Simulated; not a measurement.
# HgSe (Fm-3m): settings compared

One crystal, HgSe, is run at these levels: RPBE+D4, revPBE+D3(BJ), revPBE+D4; tasks: relaxation of cell and atoms.

All numbers are computed with an electronic-structure code; they aren't measurements. Logs are shortened: lines on timing, memory, paths and dates and some standing lists are left out, and cuts for length are marked.

### Step 1. The crystal as given

The structure is cubic, space group Fm-3m (No. 225). The conventional cell has a = 5.809 Å, b = 5.809 Å, c = 5.809 Å, α = 90.00°, β = 90.00°, γ = 90.00°. Hg (site symmetry m-3m) has 6 Se at 2.90 Å as nearest neighbours. Se (site symmetry m-3m) has 6 Hg at 2.90 Å as nearest neighbours.

Measurements of this composition are mostly on another form, of space group No. 216.

### Step 2. Relaxation of cell and atoms, RPBE+D4

Input file input.yaml:

```yaml
crystal:
  lattice:
    - [0.0, 2.904612, 2.904612]
    - [2.904612, 0.0, 2.904612]
    - [2.904612, 2.904612, 0.0]
  atoms:
    - { symbol: Hg, position: [0.0, 0.0, 0.0] }
    - { symbol: Se, position: [0.5, 0.5, 0.5] }
hamiltonian:
  xc: rpbe
  pseudopotentials: { kind: paw }
  dispersion: d4
kpoints:
  mp_grid: { grid: [8, 8, 8] }
scf:
  occupations: { method: fermi_dirac, width: 0.05 }
output:
  forces: true
  stress: true
  eigenvalues: true
relax:
  f_tol: 0.01
  max_steps: 40
  cell: { stress_tol: 0.05 }
```

Potentials or basis: built-in PAW.

Started as:

```
$ dft run input.yaml --threads 2 --pin off --max-ram 5632MiB --backend cpu --events-out ev --progress --plain --runs-dir out
```

Output:

```text
Warning: RAYON_NUM_THREADS=2 ignored (pool sized by the plan → 2); use --threads N
Engine: dft, aarch64-unknown-linux-gnu
Pseudopotentials: kind: paw
Pseudopotential: Hg, paw, valence charge 20, recommended cutoff 420 eV (normal), Hg.paw
Pseudopotential: Se, paw, valence charge 16, recommended cutoff 420 eV (normal), Se.paw
Functional definition: RPBE
  parameter kappa = 0.804
  parameter beta = 0.06672455060314922
  exchange = rpbe_x(kappa = kappa, mu = beta*pi^2/3)
  correlation = pbe_c(beta = beta)
Crystal: 2 atoms, lattice volume = 49.011 Å³
Basis set: ecut = 420 eV, 941 PW (Γ), exchange–correlation on 60×60×60 points (8 copies of the dense FFT grid, shifted against one another)
Bands: 22, of which v1, the nominal top of the filled ones, is band 18 counted from 1 (17 counted from 0)
Symmetry: 48 space group operations
Space group: Fm-3m (ITA 225), of the structure as read, at distance tolerance 3.7e-5 Å
k-points: 29 of 512
Non-local potential: Hg, projectors of the file, l = 0: 3, l = 1: 2, l = 2: 2, l = 3: 1
Non-local potential: Se, projectors of the file, l = 0: 2, l = 1: 2, l = 2: 3, l = 3: 1
PAW form: soft (Blöchl's): semilocal exchange-correlation on the pseudo side does not see the compensation charge
PAW frozen core: Hg, regenerated for the run's functional, and the local potential with it (the file was generated under x = pbe(κ = 0.804, μ = 0.2195149727645171), c = pbe(β = 0.06672455060314922))
PAW frozen core: Se, regenerated for the run's functional, and the local potential with it (the file was generated under x = pbe(κ = 0.804, μ = 0.2195149727645171), c = pbe(β = 0.06672455060314922))
PAW one-centre angular grid: Hg, 590 points (default); XC on 64 Gauss nodes
PAW one-centre angular grid: Se, 590 points (default); XC on 64 Gauss nodes
Initial density: superposition of atomic densities (neutral atoms: chi_scale 0, normalization atom), corrected by the library's trained network
Initial wavefunctions: pseudopotential atomic-orbital guess
Functional: x = rpbe, c = pbe(β = 0.06672455060314922)
SCF iter   1: F=—  HF=-19304.804673 eV  |F-HF|=—  |Δ(HF+E_count)|=         —  Δρ=2.71e-3  dr2=3.26e-3  ethr=1.77e-3  ⟨swp⟩=5.9  Hψ=2711  notcnv=0
preconditioner: auto → LDOS  [metal: Δε(μ)=0.069 eV  Ē_g=11.100 eV  σ=0.050 eV  W_gap=0.30  n_scr=14 (ndim 8)  ℏωp=22.5 eV  f_vac=0.040  D(μ)=1.48/eV (n_scr^D=14)  β→1.0]
SCF iter   2: F=—  HF=-19304.805111 eV  |F-HF|=—  |Δ(HF+E_count)|=   4.38e-4  Δρ=1.20e-3  dr2=5.29e-4  ethr=9.05e-6  ⟨swp⟩=2.0  Hψ=1472  notcnv=0
SCF iter   3: F=—  HF=-19304.804890 eV  |F-HF|=—  |Δ(HF+E_count)|=   2.21e-4  Δρ=3.11e-4  dr2=5.28e-5  ethr=1.47e-6  ⟨swp⟩=2.0  Hψ=1138  notcnv=0
SCF iter   4: F=—  HF=-19304.804860 eV  |F-HF|=—  |Δ(HF+E_count)|=   3.00e-5  Δρ=1.03e-4  dr2=6.31e-6  ethr=1.47e-7  ⟨swp⟩=2.0  Hψ=1046  notcnv=0
SCF iter   5: F=—  HF=-19304.804857 eV  |F-HF|=—  |Δ(HF+E_count)|=   2.25e-6  Δρ=1.82e-5  dr2=2.00e-7  ethr=1.75e-8  ⟨swp⟩=2.0  Hψ=1037  notcnv=0
SCF iter   6: F=-19304.804857 eV  HF=-19304.804857 eV  |F-HF|=4.77e-9  |Δ(HF+E_count)|=  8.26e-10  Δρ=3.07e-6  dr2=7.80e-9  ethr=2.78e-10  ⟨swp⟩=5.0  Hψ=2560  notcnv=0
SCF 1 converged in 6 iterations: F = -19304.804857 eV  dr2 = 7.80e-9
relax step   1: F+E_penalty+E_count = -19304.80485747 eV  Δ(F+E_penalty+E_count) = +0.000e0 eV  max|allowed force component| = 2.564e-30 eV/Å  Δτ_max = 0.0000 Å  P = -3.561 GPa  Ω = 49.011 Å³  (6 SCF iters, dr2 threshold 1.00e-7 eV, accepted)
Crystal: 2 atoms, lattice volume = 44.469 Å³
Basis set: ecut = 420 eV, 893 PW (Γ), exchange–correlation on 60×60×60 points (8 copies of the dense FFT grid, shifted against one another)
Initial density: handed on by an earlier stage of this run
Initial wavefunctions: those handed on with the density
iter 1 solved again at ethr=2.72e-6 eV; its pass at ethr=3.10e-3 eV (dr2=9.79e-4 eV) is discarded
SCF iter   1: F=—  HF=-19304.827459 eV  |F-HF|=—  |Δ(HF+E_count)|=         —  Δρ=2.10e-3  dr2=1.13e-3  ethr=2.72e-6  ⟨swp⟩=2.1  Hψ=3981  notcnv=0
preconditioner: auto → LDOS  [metal: Δε(μ)=0.074 eV  Ē_g=11.578 eV  σ=0.050 eV  W_gap=0.32  n_scr=14 (ndim 8)  ℏωp=23.6 eV  f_vac=0.024  D(μ)=1.43/eV (n_scr^D=14)  β→1.0]
SCF iter   2: F=—  HF=-19304.827652 eV  |F-HF|=—  |Δ(HF+E_count)|=   1.93e-4  Δρ=6.36e-4  dr2=1.67e-4  ethr=2.72e-6  ⟨swp⟩=2.0  Hψ=1274  notcnv=0
[... 15 lines left out ...]
relax step   3: F+E_penalty+E_count = -19304.83988911 eV  Δ(F+E_penalty+E_count) = -1.228e-2 eV  max|allowed force component| = 8.484e-31 eV/Å  Δτ_max = 0.0000 Å  P = -0.320 GPa  Ω = 46.300 Å³  energy of the carried Pulay correction = +4.939e-4 eV  (5 SCF iters, dr2 threshold 2.00e-7 eV, accepted)
Crystal: 2 atoms, lattice volume = 46.096 Å³
iter 1 solved again at ethr=2.49e-8 eV; its pass at ethr=3.10e-3 eV (dr2=8.98e-6 eV) is discarded
SCF iter   1: F=—  HF=-19304.840147 eV  |F-HF|=—  |Δ(HF+E_count)|=         —  Δρ=8.69e-5  dr2=2.07e-6  ethr=2.49e-8  ⟨swp⟩=2.4  Hψ=3306  notcnv=0
preconditioner: auto → LDOS  [metal: Δε(μ)=0.023 eV  Ē_g=11.421 eV  σ=0.050 eV  W_gap=0.11  n_scr=14 (ndim 8)  ℏωp=23.2 eV  f_vac=0.033  D(μ)=1.45/eV (n_scr^D=14)  β→1.0]
SCF iter   2: F=—  HF=-19304.840148 eV  |F-HF|=—  |Δ(HF+E_count)|=   8.31e-7  Δρ=2.43e-5  dr2=2.53e-7  ethr=5.75e-9  ⟨swp⟩=2.0  Hψ=1117  notcnv=0
SCF iter   3: F=-19304.840147 eV  HF=-19304.840147 eV  |F-HF|=4.09e-8  |Δ(HF+E_count)|=   4.44e-8  Δρ=1.13e-5  dr2=4.71e-8  ethr=5.56e-10  ⟨swp⟩=5.0  Hψ=2731  notcnv=0
SCF 4 converged in 3 iterations: F = -19304.840147 eV  dr2 = 4.71e-8
relax step   4: F+E_penalty+E_count = -19304.84014743 eV  Δ(F+E_penalty+E_count) = -2.583e-4 eV  max|allowed force component| = 1.735e-29 eV/Å  Δτ_max = 0.0000 Å  P = -0.024 GPa  Ω = 46.096 Å³  energy of the carried Pulay correction = +5.323e-4 eV  (3 SCF iters, dr2 threshold 2.00e-7 eV, accepted)
Basis set: ecut = 420 eV, 893 PW (Γ), exchange–correlation on 54×54×54 points (8 copies of the dense FFT grid, shifted against one another)
Initial wavefunctions: pseudopotential atomic-orbital guess (no wavefunctions were taken with the density)
iter 1 solved again at ethr=4.15e-8 eV; its pass at ethr=3.10e-3 eV (dr2=1.49e-5 eV) is discarded
SCF iter   1: F=—  HF=-19304.839541 eV  |F-HF|=—  |Δ(HF+E_count)|=         —  Δρ=1.22e-4  dr2=1.11e-6  ethr=4.15e-8  ⟨swp⟩=3.0  Hψ=4336  notcnv=0
preconditioner: auto → LDOS  [metal: Δε(μ)=0.023 eV  Ē_g=11.422 eV  σ=0.050 eV  W_gap=0.11  n_scr=14 (ndim 8)  ℏωp=23.2 eV  f_vac=0.034  D(μ)=1.45/eV (n_scr^D=14)  β→1.0]
SCF iter   2: F=—  HF=-19304.839553 eV  |F-HF|=—  |Δ(HF+E_count)|=   1.13e-5  Δρ=2.59e-5  dr2=1.85e-7  ethr=3.08e-9  ⟨swp⟩=2.0  Hψ=1163  notcnv=0
SCF iter   3: F=—  HF=-19304.839553 eV  |F-HF|=—  |Δ(HF+E_count)|=   1.19e-7  Δρ=6.46e-6  dr2=1.86e-8  ethr=5.14e-10  ⟨swp⟩=2.0  Hψ=1163  notcnv=0
SCF iter   4: F=—  HF=-19304.839552 eV  |F-HF|=—  |Δ(HF+E_count)|=   1.02e-8  Δρ=1.79e-6  dr2=1.43e-9  ethr=5.17e-11  ⟨swp⟩=2.0  Hψ=1047  notcnv=0
SCF iter   5: F=—  HF=-19304.839552 eV  |F-HF|=—  |Δ(HF+E_count)|=  2.22e-10  Δρ=4.98e-7  dr2=1.78e-10  ethr=3.99e-12  ⟨swp⟩=2.0  Hψ=960  notcnv=0
SCF iter   6: F=-19304.839552 eV  HF=-19304.839552 eV  |F-HF|=7.28e-12  |Δ(HF+E_count)|=  6.91e-11  Δρ=1.40e-7  dr2=1.01e-11  ethr=1.00e-12  ⟨swp⟩=3.8  Hψ=2947  notcnv=0
SCF 5 converged in 6 iterations: F = -19304.839552 eV  dr2 = 1.01e-11
relax step   5: F+E_penalty+E_count = -19304.83955249 eV  Δ(F+E_penalty+E_count) = +5.949e-4 eV  max|allowed force component| = 2.156e-29 eV/Å  Δτ_max = 0.0000 Å  P = -0.018 GPa  Ω = 46.096 Å³  stress off target by 1.75e-2 GPa  SCF on the basis re-selected at this cell (its energy is not comparable with the rows above)  (6 SCF iters)
basis re-selected at this cell: Δ(F+E_penalty+E_count) = +5.949e-4 eV, ΔP = +0.006 GPa vs the last step (what re-selecting the basis moved, of the pressure what is left beyond the Pulay correction that the steps carried, after the strain that the cell walked since its last selection, with what the two solves' SCF thresholds leave and, on support functions, any second-order correction that the steps lacked; it is no measure of the basis error at this ecutwfc). The dense FFT grid was sized anew with the basis: this SCF ran on 27×27×27 points, the steps before it on 30×30×30, so part of this shift can come from that change (see relax.cell in the input reference). This SCF's stress stands 1.75e-2 GPa from its target on what of the cell is left free (relax.cell.stress_tol is 5.00e-2 GPa) and its largest allowed force component is 2.16e-29 eV/Å (relax.f_tol is 1.00e-2 eV/Å): within both
SCF converged after 6 iterations
Free energy (F): -19304.839552 eV
Harris-Foulkes:  -19304.839552 eV  (|F-HF|=7.28e-12)
Internal energy: -19304.828892 eV  (E = F + TS)
E sigma→0 (E₀):  -19304.834222 eV
Entropy (-TS):   -0.010661 eV (-5.330 meV/atom)
Fermi energy:    12.060178 eV
--- Per-component energies (eV) ---
  E_band       = -756.405161
  E_kinetic    = 721.868005
  E_local      = -4851.502673  (includes V_loc(G=0)·N_el)
  E_nonlocal   = -524.371389
  E_hartree    = 2238.771811
  E_xc         = -324.946734
  E_vxc        = -360.204467  (∫ρ·V_xc dr)
  E_paw        = -11875.773176  (= ΣΔE_a)
  E_vpaw       = -219.738743  (= ΣTr[D̂ρ^β])
  E_aug_tail   = 0.000382  (compensation charges beyond the density's cutoff)
  E_ewald      = -4686.859524
  E_disp       = -1.683600  (pairwise vdW)
  E_core_change = -0.331993  (= ΣΔE_core)
  E_smearing   = -0.010661  (= −TS)
  E_closure    = 0.000000  (closes the sum)
  Σ components = -19304.839552   (vs F -19304.839552, Δ=0.00e0)
--- Forces (eV/Å), atoms counted from 1 ---
  atom   1  Hg     0.00000000    -0.00000000    -0.00000000
  atom   2  Se    -0.00000000     0.00000000    -0.00000000
  max |Σ_I F_I| component: 1.74e-29 eV/Å
--- Stress (GPa, compression-positive) ---
       -0.017513      -0.000000       0.000000
       -0.000000      -0.017513      -0.000000
        0.000000      -0.000000      -0.017513
  P = ⅓ Tr σ = -0.0175 GPa (-0.175 kbar)
--- Band table (eV; the first three rows and the last of 29) ---
  k-point 0: bands = ["-102.4428", "-50.9448", "-50.9448", "-50.9448", "-35.4585", "-35.4585", "-35.4571", "-35.4571", "-35.4571", "-1.6707", "5.4196", "5.4196", "5.4378", "5.4378", "5.4378", "10.8372", "10.8556", "10.8556", "10.8556", "21.2414", "21.2414", "21.2414"]
  k-point 1: bands = ["-102.4428", "-50.9450", "-50.9449", "-50.9449", "-35.4584", "-35.4584", "-35.4571", "-35.4571", "-35.4571", "-1.5417", "5.3340", "5.3340", "5.4039", "5.4753", "5.4753", "9.0992", "11.0348", "11.0348", "12.6355", "19.4356", "20.3670", "20.3670"]
  k-point 2: bands = ["-102.4428", "-50.9454", "-50.9449", "-50.9449", "-35.4584", "-35.4584", "-35.4571", "-35.4570", "-35.4570", "-1.1958", "5.1385", "5.1385", "5.2439", "5.5729", "5.5729", "7.6828", "11.4784", "11.4784", "14.1258", "17.7105", "18.7855", "18.7855"]
  k-point 28: bands = ["-102.4428", "-50.9457", "-50.9457", "-50.9454", "-35.4585", "-35.4583", "-35.4570", "-35.4570", "-35.4568", "-0.6060", "5.0705", "5.3879", "5.3879", "5.8167", "6.1896", "7.9931", "8.5362", "8.5362", "14.1524", "17.7710", "19.4243", "19.4243"]
--- Relaxed structure (4 steps of the walk, 4 accepted, 1 SCFs on fresh bases) ---
  F+E_penalty+E_count = -19304.83955249 eV   max|allowed force component| = 2.156e-29 eV/Å   (the final SCF, on the basis selected at the relaxed cell)
  cell:  # Å, volume = 46.0955 Å³
    - [7.643058049343386e-35, 2.8458344844665513, 2.8458344844665513]
    - [2.8458344844665513, -1.070028126908074e-33, 2.8458344844665513]
    - [2.8458344844665513, 2.8458344844665513, -4.044451551110876e-34]
  atoms:
    - { symbol: Hg, position: [8.978927763935544e-36, -1.2432361519293258e-35, -1.105098801715107e-35] }
    - { symbol: Se, position: [0.5000000000000001, 0.5000000000000001, 0.5000000000000001] }
```

Run time: 5.9 s. Hardware: 2 threads of Arm Neoverse V1, shared host; peak memory 0.34 GiB.

What came out:

```yaml
Free_energy: -19304.8396 eV
Relaxed_volume: 23.05 Å³/atom
Relaxed_cell: a = 4.025 Å, b = 4.025 Å, c = 4.025 Å, α = 60.00°, β = 60.00°, γ = 60.00°
Space_group_after_relaxing_to_0.05_Å: Fm-3m (No. 225)
Energy_gained_by_relaxing: 17.3 meV/atom
Ionic_steps: 5
Pressure_after_relaxing: 0.0 GPa
Band_gap_on_the_k_mesh: none (metal or under the smearing width)
```

The path:
| step | energy change (eV) | largest force (eV/Å) | volume (Å³) |
| --- | --- | --- | --- |
| 1 | 0.0000 | 0.0000 | 49.01 |
| 2 | -0.0228 | 0.0000 | 44.47 |
| 3 | -0.0350 | 0.0000 | 46.30 |
| 4 | -0.0353 | 0.0000 | 46.10 |
| 5 | -0.0347 | 0.0000 | 46.10 |

Final structure:
```cif
data_structure
_symmetry_space_group_name_H-M 'P 1'
_symmetry_Int_Tables_number 1
_cell_length_a 4.0246
_cell_length_b 4.0246
_cell_length_c 4.0246
_cell_angle_alpha 60.000
_cell_angle_beta 60.000
_cell_angle_gamma 60.000
_cell_volume 46.10
loop_
_atom_site_label
_atom_site_type_symbol
_atom_site_fract_x
_atom_site_fract_y
_atom_site_fract_z
_atom_site_occupancy
Hg1 Hg 0.00000 0.00000 0.00000 1
Se1 Se 0.50000 0.50000 0.50000 1
```

Caveat: the plane-wave basis is chosen anew once the cell has moved, so the energies of steps on either side of that aren't comparable; pairwise dispersion overbinds metals, which lowers pressure and volume; the PAW data sets come from PBE, with cores solved anew for the run's functional, which leaves a small shift of forces and pressure. Spin-orbit coupling is left out, which matters for the levels of Hg.

[end of part 1 of 2]
